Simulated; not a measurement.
Here is a calculation.

input.yaml

```yaml
crystal:
  lattice:
    - [3.697, 0.0, 0.0]
    - [0.0, 3.697, 0.0]
    - [0.0, 0.0, 3.659]
  atoms:
    - { symbol: Pd, position: [0.0, 0.0, 0.0] }
    - { symbol: Cu, position: [0.5, 0.5, 0.0] }
    - { symbol: Cu, position: [0.5, 0.0, 0.5] }
    - { symbol: Cu, position: [0.0, 0.5, 0.5] }
hamiltonian:
  xc: pbesol
  pseudopotentials: { kind: paw }
kpoints:
  mp_grid: { grid: [4, 4, 4] }
  band_path:
    path:
      - [[0.0, 0.0, 0.0], [0.0, 0.5, 0.0], [0.5, 0.5, 0.0], [0.0, 0.0, 0.0], [0.0, 0.0, 0.5], [0.0, 0.5, 0.5], [0.5, 0.5, 0.5], [0.0, 0.0, 0.5]]
      - [[0.0, 0.5, 0.0], [0.0, 0.5, 0.5]]
      - [[0.5, 0.5, 0.0], [0.5, 0.5, 0.5]]
    npoints: 14
scf:
  occupations: { method: fermi_dirac, width: 0.05 }
  n_extra_bands: 10
output:
  forces: true
  stress: true
  eigenvalues: true
  fatbands: false
```

Potentials or basis: built-in PAW.

Command:

```console
$ dft run input.yaml --threads 2 --pin off --max-ram 5632MiB --backend cpu --events-out ev --progress --plain --runs-dir out
```

**Question.** Estimate the pressure.

**Answer.** -4.8 GPa.

**Question.** Estimate the band gap on the k mesh.

**Answer.** None (metal or under the smearing width).

Stress tensor (GPa, compression positive):
```
-5.03  0.00  0.00
 0.00 -5.03  0.00
 0.00  0.00 -4.34
```

Caveat: the k mesh is coarse (spacing up to 0.43 Å⁻¹), so the values aren't converged; the PAW data sets come from PBE, with cores solved anew for the run's functional, which leaves a small shift of forces and pressure.

Timing: the PBEsol band structure behind this (4 atoms in its input) took 3.6 s on 2 threads of Intel Xeon 6975P-C (Granite Rapids), with a peak memory of 0.43 GiB. The host was shared with other jobs. The program was a development build.
